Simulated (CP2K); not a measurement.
# Pd4Au3 in CP2K: work function with PBE

Aim: the work function of Pd4Au3 with PBE.

Program: CP2K 2026.2. These are calculated values, not measurements. Logs are shortened: lines on timing, memory, paths and dates and some standing lists are left out, and cuts for length are marked.

### Step 1. The cell of the first run

The cell holds a slab with vacuum, 7 atoms: a = 2.852 Å, b = 2.852 Å, c = 28.836 Å, α = 90.00°, β = 90.00°, γ = 120.00°.

### Step 2. Work function, PBE (the (0 0 1) slab of PdAu, cut from the database cell, not relaxed)

pd4au3_workfunction.inp reads:

```
&GLOBAL
  PROJECT pd4au3_workfunction
  RUN_TYPE ENERGY_FORCE
  PRINT_LEVEL LOW
&END GLOBAL
&FORCE_EVAL
  METHOD QS
  &DFT
    BASIS_SET_FILE_NAME BASIS_MOLOPT_UZH
    POTENTIAL_FILE_NAME POTENTIAL_UZH
    &MGRID
      CUTOFF 500
      REL_CUTOFF 60
      NGRIDS 5
    &END MGRID
    &QS
      METHOD GPW
      EPS_DEFAULT 1.0E-10
    &END QS
    &KPOINTS
      SCHEME MONKHORST-PACK 11 11 1
      GAMMA_CENTERED T
      SYMMETRY T
      SYMMETRY_BACKEND SPGLIB
    &END KPOINTS
    &SCF
      SCF_GUESS ATOMIC
      EPS_SCF 1.0E-6
      MAX_SCF 100
      ADDED_MOS 41
      CHOLESKY OFF
      EPS_EIGVAL 1.0E-7
      &DIAGONALIZATION ON
        ALGORITHM STANDARD
      &END DIAGONALIZATION
      &MIXING ON
        METHOD BROYDEN_MIXING
        ALPHA 0.2
        BETA 1.5
        NBUFFER 8
      &END MIXING
      &SMEAR ON
        METHOD FERMI_DIRAC
        ELECTRONIC_TEMPERATURE 580.23
      &END SMEAR
    &END SCF
    &XC
      &XC_FUNCTIONAL
        &GGA_X_PBE
        &END GGA_X_PBE
        &GGA_C_PBE
        &END GGA_C_PBE
      &END XC_FUNCTIONAL
    &END XC
    &PRINT
      &KPOINTS ON
      &END KPOINTS
      &MULLIKEN ON
      &END MULLIKEN
      &MO ON
        ENERGIES T
        OCCUPATION_NUMBERS T
        &EACH
          QS_SCF 0
        &END EACH
        ADD_LAST NUMERIC
      &END MO
      &LOWDIN ON
      &END LOWDIN
      &HIRSHFELD ON
        SHAPE_FUNCTION DENSITY
      &END HIRSHFELD
      &E_DENSITY_CUBE ON
        STRIDE 2
      &END E_DENSITY_CUBE
      &V_HARTREE_CUBE ON
        STRIDE 2
      &END V_HARTREE_CUBE
      &ELF_CUBE ON
        STRIDE 2
      &END ELF_CUBE
    &END PRINT
  &END DFT
  &SUBSYS
    &CELL
      A 2.8524526758 0.0000000000 0.0000000000
      B -1.4262263379 2.4702964803 0.0000000000
      C 0.0000000000 0.0000000000 28.8355920210
      PERIODIC XYZ
    &END CELL
    &COORD
      SCALED
      Pd  0.3333333333 0.6666666667 0.2600952321
      Au  0.6666666667 0.3333333333 0.3400634881
      Pd  0.0000000000 0.0000000000 0.4200317440
      Au  0.3333333333 0.6666666667 0.5000000000
      Pd  0.6666666667 0.3333333333 0.5799682560
      Au  0.0000000000 0.0000000000 0.6599365119
      Pd  0.3333333333 0.6666666667 0.7399047679
    &END COORD
    &KIND Pd
      BASIS_SET TZVP-MOLOPT-PBE-GTH-q18
      POTENTIAL GTH-PBE-q18
    &END KIND
    &KIND Au
      BASIS_SET TZVP-MOLOPT-PBE-GTH-q11
      POTENTIAL GTH-PBE-q11
    &END KIND
    &PRINT
      &ATOMIC_COORDINATES ON
      &END ATOMIC_COORDINATES
      &CELL ON
      &END CELL
      &SYMMETRY ON
      &END SYMMETRY
    &END PRINT
  &END SUBSYS
  &PRINT
    &FORCES ON
    &END FORCES
  &END PRINT
&END FORCE_EVAL
```

Potentials or basis: POTENTIAL_UZH Pd GTH-PBE-q18, Au GTH-PBE-q11; TZVP-MOLOPT-PBE-GTH basis.

Run with:

```console
$ OMP_NUM_THREADS=1 mpirun -n 2 cp2k.psmp -i pd4au3_workfunction.inp -o pd4au3_workfunction.out
```

pd4au3_workfunction.out:

```text

 CP2K| version string:                                       CP2K version 2026.2
 CP2K| Input file name                                   pd4au3_workfunction.inp

 GLOBAL| Force Environment number                                              1
 GLOBAL| Basis set file name                                    BASIS_MOLOPT_UZH
 GLOBAL| Potential file name                                       POTENTIAL_UZH
 GLOBAL| MM Potential file name                                     MM_POTENTIAL
 GLOBAL| Coordinate file name                                      __STD_INPUT__
 GLOBAL| Method name                                                        CP2K
 GLOBAL| Project name                                        pd4au3_workfunction
 GLOBAL| Run type                                                   ENERGY_FORCE
 GLOBAL| FFT library                                                       FFTW3
 GLOBAL| Diagonalization library                                       ScaLAPACK
 GLOBAL| Cholesky decomposition library                                ScaLAPACK
 GLOBAL| DGEMM library                                                      BLAS
 GLOBAL| Direct generalized diagonalization requested                          F
 GLOBAL| Matrix multiplication library                                 ScaLAPACK
 GLOBAL| Global print level                                                  LOW
 GLOBAL| Total number of message passing processes                             2
 GLOBAL| Number of threads for this process                                    1
 GLOBAL| CPU model name                                                  UNKNOWN

 CELL| Volume [angstrom^3]:                                           203.187225
 CELL| Vector a [angstrom]:       2.852     0.000     0.000   |a| =     2.852453
 CELL| Vector b [angstrom]:      -1.426     2.470     0.000   |b| =     2.852453
 CELL| Vector c [angstrom]:       0.000     0.000    28.836   |c| =    28.835592
 CELL| Angle (b,c), alpha [degree]:                                    90.000000
 CELL| Angle (a,c), beta  [degree]:                                    90.000000
 CELL| Angle (a,b), gamma [degree]:                                   120.000000
 CELL| Numerically orthorhombic:                                              NO
 CELL| Periodicity                                                           XYZ

 CELL_REF| Volume [angstrom^3]:                                       203.187225
 CELL_REF| Vector a [angstrom     2.852     0.000     0.000   |a| =     2.852453
 CELL_REF| Vector b [angstrom    -1.426     2.470     0.000   |b| =     2.852453
 CELL_REF| Vector c [angstrom     0.000     0.000    28.836   |c| =    28.835592
 CELL_REF| Angle (b,c), alpha [degree]:                                90.000000
 CELL_REF| Angle (a,c), beta  [degree]:                                90.000000
 CELL_REF| Angle (a,b), gamma [degree]:                               120.000000
 CELL_REF| Numerically orthorhombic:                                          NO
 CELL_REF| Periodicity                                                       XYZ
[... 10 lines left out ...]

  Total number of            - Atomic kinds:                                   2
                             - Atoms:                                          7
                             - Shell sets:                                     7
[... 151 lines left out ...]
 MO|
 MO|  Index      Eigenvalue [a.u.]        Eigenvalue [eV]             Occupation
 MO|      1              -2.909840             -79.180769               2.000000
 MO|      2              -2.909840             -79.180762               2.000000
 MO|      3              -2.897392             -78.842046               2.000000
 MO|      4              -2.897392             -78.842045               2.000000
 MO|      5              -1.659922             -45.168777               2.000000
 MO|      6              -1.659915             -45.168593               2.000000
[... 786 lines left out ...]
 MO|     93               1.051854              28.622410               0.000000
 MO|     94               1.131027              30.776823               0.000000
 MO| Sum:                                                             107.213805
 MO| E(Fermi):            0.159522 a.u.          4.340802 eV

 The electron density is written in Cube    file format to the file:

 pd4au3_workfunction-ELECTRON_DENSITY-1_0.cube

 !-----------------------------------------------------------------------------!
                     Mulliken Population Analysis

 #  Atom  Element  Kind  Atomic population                           Net charge
       1     Pd       1         18.096470                             -0.096470
       2     Au       2         10.837721                              0.162279
       3     Pd       1         18.130910                             -0.130910
       4     Au       2         10.869801                              0.130199
       5     Pd       1         18.130919                             -0.130919
       6     Au       2         10.837716                              0.162284
       7     Pd       1         18.096463                             -0.096463
 # Total charge                            105.000000                  0.000000

 !-----------------------------------------------------------------------------!

 !-----------------------------------------------------------------------------!
                           Hirshfeld Charges

  #Atom  Element  Kind  Ref Charge     Population                    Net charge
      1       Pd     1      18.000         17.964                         0.036
      2       Au     2      11.000         11.086                        -0.086
      3       Pd     1      18.000         17.904                         0.096
      4       Au     2      11.000         11.093                        -0.093
      5       Pd     1      18.000         17.904                         0.096
      6       Au     2      11.000         11.086                        -0.086
      7       Pd     1      18.000         17.964                         0.036

  Total Charge                                                            0.000
 !-----------------------------------------------------------------------------!

 LOWDIN POPULATION ANALYSIS

 #  Atom  Element  Kind  Atomic population                           Net charge
       1     Pd       1         18.122323                             -0.122323
       2     Au       2         10.723782                              0.276218
       3     Pd       1         18.310127                             -0.310127
       4     Au       2         10.687537                              0.312463
       5     Pd       1         18.310127                             -0.310127
       6     Au       2         10.723782                              0.276218
       7     Pd       1         18.122322                             -0.122322
 # Total charge                            105.000000                  0.000000

               ----- ELF is computed on the real space grid -----

 ELF is written in Cube    file format to the file:

 pd4au3_workfunction-ELF_S1-1_0.cube

 ENERGY| Total FORCE_EVAL ( QS ) energy [hartree]           -606.005134873372867

 FORCES| Atomic forces [hartree/bohr]
 FORCES|   Atom     x               y               z               |f|
 FORCES|      1  7.34955541E-09 -4.29701327E-09 -5.79212366E-03   5.79212366E-03
 FORCES|      2 -5.33531711E-10 -4.18753515E-08 -6.73885517E-04   6.73885518E-04
 FORCES|      3 -1.54185348E-10 -1.82526011E-09  9.01706606E-05   9.01706606E-05
 FORCES|      4  9.36507104E-10  1.56272842E-09 -2.10836205E-08   2.11621884E-08
 FORCES|      5 -6.85896596E-09  3.11638589E-09 -9.23207590E-05   9.23207593E-05
 FORCES|      6 -4.90401522E-10  4.36393612E-08  6.73785387E-04   6.73785389E-04
 FORCES|      7  6.96454759E-09 -4.48574018E-09  5.79217180E-03   5.79217180E-03
 FORCES| Sum     7.21352557E-09 -4.16488953E-09 -2.22316524E-06
 FORCES| Total atomic force                                       2.22318085E-06
```

Run time: 4.7 min. Hardware: 2 MPI ranks of Arm Neoverse V1, shared host.

Results:

```
Free energy                     : -16490.2383 eV
Largest force                   : 0.298 eV/Å
Band gap on the k mesh          : none (metal or under the smearing width)
Mulliken charges                : Pd -0.10, -0.13; Au +0.16, +0.13 e
Hirshfeld charges               : Pd +0.04, +0.10; Au -0.09 e
Work function                   : 5.33 eV
Work function of the upper face : 5.33 eV
Work function of the lower face : 5.33 eV
```

Forces in eV/Å, atoms in the order of the input:
```
Pd   0.000  0.000 -0.298
Au   0.000  0.000 -0.035
Pd   0.000  0.000  0.005
Au   0.000  0.000  0.000
Pd   0.000  0.000 -0.005
Au   0.000  0.000  0.035
Pd   0.000  0.000  0.298
```

Caveat: Mulliken charges move with the basis; the basis of atomic orbitals isn't converged, which shifts pressures, moduli and gaps. Spin-orbit coupling is left out, which matters for the levels of Au.
